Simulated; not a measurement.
## LiHg, one cell by several methods

```
Li Hg
1.0
     3.28700    0.00000    0.00000
     0.00000    3.28700    0.00000
     0.00000    0.00000    3.22126
Li Hg
1 1
Cartesian
  0.0000 0.0000 0.0000
  1.6435 1.6435 1.6106
```

Atom numbers follow the list: Li1, Hg2.

The cell is COD entry 9008816, as deposited and not checked against the literature; nothing was relaxed. The listed cell was then made from it by scaling, straining or moving an atom.

Spin–orbit coupling is left out, though it moves levels of the heavy atoms by tenths of an eV or more.

Methods: DFT, PBEsol, PAW with the program's default frozen-core files, scalar-relativistic; DFT, PBEsol, all-electron PAW with datasets made for the crystal, scalar-relativistic; DFT, PBEsol, all-electron LAPW, scalar-relativistic.

For PAW: a Γ-centred 12×12×12 k mesh, Fermi–Dirac smearing of 0.05 eV, cutoff 420 eV, no spin polarisation; the PAW files were made with PBE, and the program remakes their frozen cores for this functional. The crystal-made all-electron datasets (AE datasets) take a cutoff of 260 eV at this cell. LAPW targets a basis error of 0.25 meV/atom. The runs share mesh, smearing and spin set-up. Plane-wave (PAW) pressures include the program's estimate of the Pulay term.

Stress and pressure are positive in compression.

No spin–orbit coupling: at heavy atoms the gradients can be off by tens of per cent for that reason.

In a metal, gradients converge slowly with the k mesh: the values move by tens of per cent from one mesh to another, at times in sign, so only the comparison on one mesh counts.

| quantity | PAW | AE datasets | LAPW |
| --- | --- | --- | --- |
| pressure (GPa) | -0.25 | -0.27 | -0.26 |
| stress xx (GPa) | -0.28 | -0.30 | -0.29 |
| stress zz (GPa) | -0.19 | -0.21 | -0.20 |
| field gradient Vzz at Hg2 (10²¹ V/m²) | -0.60 | -0.59 | – |

PAW's pressure differs from the LAPW value by about 0.01 GPa or less. Datasets made for the crystal and LAPW share parts of one code, so their agreement isn't an independent check.

Cost: 3 timed runs behind this (inputs of 2 atoms) took 5.1 to 25 s of wall time each, on one thread of Intel Xeon Platinum 8488C (Sapphire Rapids). Launch command: `dft run input.yaml --threads 1 --pin off --max-ram 3072MiB --backend cpu --events-out ev --progress --plain --runs-dir out`. The hosts were shared with other jobs. The program was a development build.
